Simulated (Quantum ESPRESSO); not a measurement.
NiTe (Imgreite):

```
Te Ni
1.0
     3.95700    0.00000    0.00000
    -1.97850    3.42686    0.00000
     0.00000    0.00000    5.35400
Te Ni
2 2
Direct
  0.66667 0.33333 0.75000
  0.33333 0.66667 0.25000
  0.00000 0.00000 0.50000
  0.00000 0.00000 0.00000
```

* Program: Quantum ESPRESSO 7.5
* Task: single point
* Functional: PBE
* Potentials or basis: SSSP 1.3 efficiency PBE
* Cutoff: 748 eV
* Density cutoff: 5987 eV
* k mesh: 8 × 8 × 5
* Occupations: fermi-dirac, width 0.05 eV
* Spin: collinear spin, ferromagnetic start
* Starting moments: [0.0, 0.0, 1.0, 1.0] μB

On this cell: pressure 4.2 GPa; largest force under 0.003 eV/Å; net moment 0.00 μB per cell; band gap on the k mesh none (metal or under the smearing width).

The same run follows on a disturbed copy (atoms moved at random, drawn with an rms of 0.05 Å):

```
Te Ni
1.0
     3.95700    0.00000    0.00000
    -1.97850    3.42686    0.00000
     0.00000    0.00000    5.35400
Te Ni
2 2
Direct
  0.66987 0.33497 0.75842
  0.33364 0.65882 0.25850
  0.00269 0.00894 0.49649
  0.01088 0.00851 0.00461
```

Task: What changes?

Result: The energy (extrapolated to zero smearing) moves by +5.1 meV/atom; pressure 4.4 GPa; largest force 0.388 eV/Å; net moment 0.00 μB per cell; band gap on the k mesh none (metal or under the smearing width).

Forces on the atoms (eV/Å):
```
Te   0.024  0.055 -0.121
Te  -0.052  0.343 -0.145
Ni   0.067 -0.216  0.315
Ni  -0.038 -0.182 -0.049
```

Stress tensor (GPa, compression positive):
```
 5.15  0.11 -0.04
 0.11  5.84 -0.18
-0.04 -0.18  2.11
```

Run times: of two timed runs behind this (PBE single point; inputs of 4 atoms), the shorter needed 2.1 min of wall time and the longer 9.4 min, on 2 MPI ranks of Arm Neoverse V1. Launch command: `OMP_NUM_THREADS=1 mpirun -n 2 pw.x -nk 2 -in pw.in > pw.out`. The hosts were shared with other jobs, which can slow a run.
